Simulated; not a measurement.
Polymorphs of ZrOs2

All numbers below come from DFT PBE, scalar-relativistic, plane waves, PAW. Settings: cutoff 420 eV, Γ-centred meshes no coarser than 0.19 Å⁻¹ for metals and 0.3 Å⁻¹ for insulators (2π included), Gaussian smearing.

All energies are static (0 K, no zero-point motion). Only the structures computed here compete, so a lower one can exist. The k mesh leaves about 4 meV/atom of noise in metals. Spin–orbit coupling is left out. No run is spin-polarised.

```
#                       started from         space group  atoms  V (Å³/atom)  ΔE (meV/atom)  gap on mesh (eV)
1                      database cell  P6_3/mmc (No. 194)     12         17.0              0              0.00
2     sites of a reported ThCu2 cell    P6/mmm (No. 191)      3         17.1            368              0.00
3                  MoSi2 (C11b) type    I4/mmm (No. 139)      3         16.7            569              0.00
4  tetragonal zirconia type, changed    I4/mmm (No. 139)      3         19.6            822              0.00
```

The lowest structure: Space group P6_3/mmc (No. 194), hexagonal, a = 5.225 Å, c = 8.605 Å. Zr is coordinated by 12 Os at 3.05–3.09 Å and 4 Zr at 3.15–3.23 Å; Os on Wyckoff site h (6 atoms of the primitive cell) is coordinated by 6 Os at 2.52–2.70 Å and 6 Zr at 3.05–3.09 Å; around Os on Wyckoff site a (2 atoms of the primitive cell) lie 6 Os at 2.66 Å and 6 Zr at 3.07 Å. Its energy against the elements is -0.39 eV/atom. Formation energies are uncorrected and refer to the lowest elemental structures computed at the same level.

```
Zr Os
1.0
     5.22537    0.00000    0.00000
    -2.61268    4.52530    0.00000
     0.00000    0.00000    8.60475
Zr Os
4 8
Direct
  0.33333 0.66667 0.06687
  0.66667 0.33333 0.56687
  0.33333 0.66667 0.43313
  0.66667 0.33333 0.93313
  0.82756 0.65511 0.25000
  0.17244 0.82756 0.75000
  0.34489 0.17244 0.25000
  0.17244 0.34489 0.75000
  0.82756 0.17244 0.25000
  0.65511 0.82756 0.75000
  0.00000 0.00000 0.00000
  0.00000 0.00000 0.50000
```

The second: Space group P6/mmm (No. 191), hexagonal, a = 4.421 Å, c = 3.030 Å. Zr is coordinated by 12 Os at 2.97 Å and 2 Zr at 3.03 Å; Os has 3 Os at 2.55 Å, 6 Zr at 2.97 Å and 2 Os at 3.03 Å.

Run times: 8 of the runs behind this (inputs of 2 to 12 atoms) took 9.8 s to 10 min of wall time each (median 76 s), on one thread of Arm Neoverse V1 (where recorded). Launch command of the longest: `dft run input.yaml --threads 1 --pin off --max-ram 2560MiB --backend cpu --events-out ev --progress --plain --runs-dir out`. Some hosts were shared, and the program was a development build.
